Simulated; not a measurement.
SrBi2O6:

```xyz
9
Lattice="5.5406 0.0000 0.0000 -2.7703 4.7983 0.0000 0.0000 0.0000 5.3400" Properties=species:S:1:pos:R:3 pbc="T T T"
Bi    2.7703    1.5994    2.6700
Bi    0.0000    3.1989    2.6700
Sr    0.0000    0.0000    0.0000
O     1.7392    3.0124    3.8640
O     2.0622    0.0000    3.8640
O    -1.0311    1.7859    3.8640
O     1.0311    1.7859    1.4760
O    -1.7392    3.0124    1.4760
O     3.4784    0.0000    1.4760
```

* Program: an electronic-structure code
* Task: relaxation of cell and atoms
* Functional: PBE
* Potentials or basis: built-in PAW
* Cutoff: 420 eV (not typed: the program's choice for these potentials)
* k mesh: 6 × 6 × 5
* Occupations: fermi-dirac, width 0.05 eV
* Spin: no spin polarisation

At the start: volume 15.77 Å³/atom.

Question: How do energy, volume and symmetry change on relaxing?

Answer: It ends after 9 steps and the volume is 16.64 Å³/atom (+5.5 %); space group P-31m (No. 162, to 0.05 Å).

The path:
| step | energy change (eV) | largest force (eV/Å) | volume (Å³) |
| --- | --- | --- | --- |
| 1 | 0.0000 | 0.1244 | 141.97 |
| 2 | 0.0403 | 0.4115 | 155.02 |
| 3 | -0.0812 | 0.0457 | 149.39 |
| 4 | -0.0831 | 0.0088 | 149.00 |
| 5 | -0.1145 | 0.0094 | 149.00 |
| 6 | -0.1131 | 0.0021 | 149.64 |
| 7 | -0.1151 | 0.0021 | 149.64 |
| 8 | -0.1148 | 0.0003 | 149.75 |
| 9 | -0.1151 | 0.0003 | 149.75 |

Final structure:
```cif
data_structure
_symmetry_space_group_name_H-M 'P 1'
_symmetry_Int_Tables_number 1
_cell_length_a 5.6385
_cell_length_b 5.6385
_cell_length_c 5.4389
_cell_angle_alpha 90.000
_cell_angle_beta 90.000
_cell_angle_gamma 120.000
_cell_volume 149.75
loop_
_atom_site_label
_atom_site_type_symbol
_atom_site_fract_x
_atom_site_fract_y
_atom_site_fract_z
_atom_site_occupancy
Bi1 Bi 0.66667 0.33333 0.50000 1
Bi2 Bi 0.33333 0.66667 0.50000 1
Sr1 Sr 0.00000 0.00000 0.00000 1
O1 O 0.62976 0.62976 0.71796 1
O2 O 0.37024 0.00000 0.71796 1
O3 O 0.00000 0.37024 0.71796 1
O4 O 0.37024 0.37024 0.28204 1
O5 O 0.00000 0.62976 0.28204 1
O6 O 0.62976 0.00000 0.28204 1
```

Caveat: the plane-wave basis is chosen anew once the cell has moved, so the energies of steps on either side of that aren't comparable; the pressure holds a Pulay correction of +0.5 GPa for the finite cutoff.

The PBE cell relaxation behind this (9 atoms in its input) took 38 s (wall time) on 4 threads of Intel Xeon at 2.7 GHz, with a peak memory of 0.63 GiB. The command was `dft run input.yaml --threads 4 --pin off --max-ram 11264MiB --backend cpu --events-out ev --progress --plain --runs-dir out`. The host was shared, so the time is rough. The program was a development build.
